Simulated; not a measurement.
Crystal: CuO.

```
CELL_PARAMETERS angstrom
2.87950 0.00000 0.00000
0.03907 2.87928 0.00000
0.01750 0.01724 5.17634
ATOMIC_POSITIONS crystal
Cu 0.00000 0.50000 0.00000
Cu 0.50000 0.00000 0.50000
O 0.99842 0.00167 0.74989
O 0.00158 0.99833 0.25011
```

The cell comes from a database or a generator and needn't be the stable form of this composition.

| Item | Value |
| --- | --- |
| Program | unnamed code |
| Task | relaxation of cell and atoms |
| Functional | PBEsol |
| Potentials or basis | built-in PAW |
| Cutoff | 420 eV (not typed: the program's choice for these potentials) |
| k mesh | 9 × 9 × 5 |
| Occupations | fermi-dirac, width 0.05 eV |
| Spin | no spin polarisation |
| Hubbard terms | Cu d U = 1 eV |

At the start: volume 10.73 Å³/atom.

Question: Where does the relaxation end?

Answer: It ends after 8 steps and the volume is 10.69 Å³/atom (-0.3 %); space group P4_2/mmc (No. 131, to 0.05 Å).

Step by step:
| step | energy change (eV) | largest force (eV/Å) | volume (Å³) |
| --- | --- | --- | --- |
| 1 | 0.0000 | 0.0122 | 42.92 |
| 2 | -0.0062 | 0.0090 | 42.87 |
| 3 | -0.0085 | 0.0033 | 42.75 |
| 4 | -0.0085 | 0.0022 | 42.77 |
| 5 | -0.0085 | 0.0005 | 42.78 |
| 6 | -0.0081 | 0.0005 | 42.78 |
| 7 | -0.0081 | 0.0001 | 42.78 |
| 8 | -0.0081 | 0.0001 | 42.78 |

Final structure:
```cif
data_structure
_symmetry_space_group_name_H-M 'P 1'
_symmetry_Int_Tables_number 1
_cell_length_a 2.8977
_cell_length_b 2.8977
_cell_length_c 5.0947
_cell_angle_alpha 89.946
_cell_angle_beta 89.947
_cell_angle_gamma 89.823
_cell_volume 42.78
loop_
_atom_site_label
_atom_site_type_symbol
_atom_site_fract_x
_atom_site_fract_y
_atom_site_fract_z
_atom_site_occupancy
Cu1 Cu 0.00000 0.50000 0.00000 1
Cu2 Cu 0.50000 0.00000 0.50000 1
O1 O 0.99964 0.00037 0.75000 1
O2 O 0.00036 0.99963 0.25000 1
```

Caveat: the plane-wave basis is chosen anew once the cell has moved, so the energies of steps on either side of that aren't comparable; the pressure holds a Pulay correction of +0.7 GPa for the finite cutoff; the run has no spin polarisation; U without spin polarisation on a metal has little footing; the PAW data sets come from PBE, with cores solved anew for the run's functional, which leaves a small shift of forces and pressure.

Timing: the PBEsol+U cell relaxation behind this (4 atoms in its input) took 3.3 min of wall time on 2 threads of Intel Xeon at 2.5 GHz (Skylake/Cascade Lake), with a peak memory of 0.67 GiB. The command was `dft run input.yaml --threads 2 --pin off --max-ram 5632MiB --backend cpu --events-out ev --progress --plain --runs-dir out`. The host was shared, and the program was a development build.
